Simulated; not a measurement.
# NiTe (P6_3/mmc): other levels of theory at one geometry

Aim: keep the cell of NiTe (P6_3/mmc) fixed and change the level of theory, to see how the gap and the pressure move.

Method: DFT at several levels, plane waves, PAW.

**1. The starting structure**

Symmetry: P6_3/mmc, No. 194, hexagonal system. Conventional cell: a = 4.029 Å, b = 4.029 Å, c = 5.288 Å, α = 90.00°, β = 90.00°, γ = 120.00°. Around Ni (site symmetry -3m) lie 2 Ni at 2.64 Å and 6 Te at 2.68 Å. Around Te (site symmetry -6m2) lie 6 Ni at 2.68 Å.

As a file:

```cif
data_structure
_symmetry_space_group_name_H-M 'P 1'
_symmetry_Int_Tables_number 1
_cell_length_a 4.0291
_cell_length_b 4.0291
_cell_length_c 5.2884
_cell_angle_alpha 90.000
_cell_angle_beta 90.000
_cell_angle_gamma 120.000
_cell_volume 74.35
loop_
_atom_site_label
_atom_site_type_symbol
_atom_site_fract_x
_atom_site_fract_y
_atom_site_fract_z
_atom_site_occupancy
Ni1 Ni 0.00000 0.00000 0.00000 1
Ni2 Ni 0.00000 0.00000 0.50000 1
Te1 Te 0.33333 0.66667 0.25000 1
Te2 Te 0.66667 0.33333 0.75000 1
```

This cell comes from an earlier session at PBE: 18.587 Å³/atom at 0.00 GPa, on a 10×10×6 mesh, no gap.

Levels to run: PBE+SOC. Hardware: 2 threads of Intel Xeon at 2.70GHz, shared host.

**2. PBE+SOC**

File input.yaml:

```yaml
crystal:
  lattice:
    - [4.0291308845, 0.0, 0.0]
    - [-2.0145654422, 3.4893297011, 0.0]
    - [0.0, 0.0, 5.2883652738]
  atoms:
    - { symbol: Ni, position: [0.0, 0.0, 0.0] }
    - { symbol: Ni, position: [0.0, 0.0, 0.5] }
    - { symbol: Te, position: [0.3333333333, 0.6666666667, 0.25] }
    - { symbol: Te, position: [0.6666666667, 0.3333333333, 0.75] }
basis:
  ecutwfc: 420
  ecutrho_ratio: 4
kpoints:
  mp_grid: { grid: [10, 10, 6] }
hamiltonian:
  xc: pbe
scf:
  occupations: { method: gaussian, width: 0.05 }
output:
  forces: true
  stress: true
  eigenvalues: true
  populations: true
  dos: { projected: true, de: 0.02 }
magnetization:
  noncollinear: true
  spin_orbit: true
```

Started as:

```
$ dft run input.yaml --threads 2 --pin off --max-ram 5120MiB --backend cpu --events-out ev --progress --plain --runs-dir out
```

Q: Predict the outcome of this session. Wanted: for each run, pressure.

As calculated:

| level | mesh | gap on the mesh (eV) | pressure (GPa) | time |
| --- | --- | --- | --- | --- |
| PBE | 10×10×6 | metal | 0.0 | 34 s* |
| PBE+SOC | 10×10×6 | metal | 0.2 | 48 s* |

Times are on 2 threads of Intel Xeon at 2.70GHz, shared host. * Includes bands or densities of states.

The pressure runs from 0.0 GPa (PBE) to 0.2 GPa (PBE+SOC); a negative pressure means that level wants a smaller cell, a positive one a larger cell. Every level gives a metal. Total energies of different levels have different zeros and can't be compared.
